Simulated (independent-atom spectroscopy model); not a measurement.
Microprobe k-ratios of RbPH₂O₄

Material: RbPH₂O₄, density 2.904 g/cm³ (from a cell in the Crystallography Open Database). Simulated microprobe data: single-scattering Monte Carlo (8000 tracks, Dirac elastic cross sections, Joy-Luo stopping), k-ratios against notional pure-element standards, absorption on the way out, no fluorescence or Coster-Kronig feeding. H to Be give no line. Absorption of lines under 1 keV comes from tables that are poor there, so their k-ratios are uncertain by tens of per cent; lines near an edge of the matrix are ill-defined too.

Beam 20 keV at normal incidence, take-off angle 40°.

```tsv
line	mass share (%)	k-ratio	k / mass fraction	escaping fraction	mean depth (nm)
Rb Lα	46.8	0.402	0.86	0.69	1000
P Kα	17.0	0.0951	0.56	0.49	1000
O Kα	35.1	0.0915	0.26	0.12	1100
```

Run: 0.92 s of CPU time on 1 thread of Intel(R) Xeon(R) Processor @ 2.60GHz (shared host), peak memory 0.87 GiB. The time includes the standards where they had not yet been cached.
